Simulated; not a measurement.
BaGaGeH: the effect of target pressure

BaGaGeH:

```
Ba Ge Ga H
1.0
     4.33440    0.00000    0.00000
    -2.16720    3.75370    0.00000
     0.00000    0.00000    5.18950
Ba Ge Ga H
1 1 1 1
Direct
  0.00000 0.00000 0.00000
  0.33333 0.66667 0.44370
  0.66667 0.33333 0.54320
  0.66667 0.33333 0.87300
```

Alike in all runs:

| Property | Result |
| --- | --- |
| Program | unnamed code |
| Task | relaxation of cell and atoms |
| Functional | PBE |
| Potentials or basis | built-in PAW |
| Cutoff | 420 eV (not typed: the program's choice for these potentials) |
| k mesh | 7 × 7 × 5 |
| Occupations | fermi-dirac, width 0.05 eV |
| Spin | no spin polarisation |

Each run relaxes the cell or the atoms first.

**Question.** One run gave: relaxed volume 21.67 Å³/atom; gap on the mesh 0.40 eV. Which target pressure did it use?
A. 2 GPa
B. 10 GPa
C. 30 GPa
D. 0 GPa
E. 5 GPa

**Answer.** D.

```csv
target pressure,relaxed volume (Å³/atom),gap on the mesh (eV)
0 GPa,21.67,0.40
2 GPa,20.75,0.56
5 GPa,19.64,0.77
10 GPa,18.27,0.72
20 GPa,16.35,0.55
30 GPa,14.94,0.37
```

Caveats: odd divisions of the mesh miss points on the zone boundary, where band edges often lie, so the gap on the mesh can be too wide; the plane-wave basis is chosen anew once the cell has moved, so the energies of steps on either side of that aren't comparable; spin-orbit coupling is left out, which moves the levels of the heavy elements; the volume moved by over 15 % (some runs).

A k mesh can miss the band edges.

Cost: 6 timed runs behind this (PBE cell relaxation; inputs of 4 atoms) took 30 to 54 s of wall time each (median 36 s), on 2 threads of Arm Neoverse V2. Launch command: `dft run input.yaml --threads 2 --pin off --max-ram 5632MiB --backend cpu --events-out ev --progress --plain --runs-dir out`. The hosts were shared, and the program was a development build.
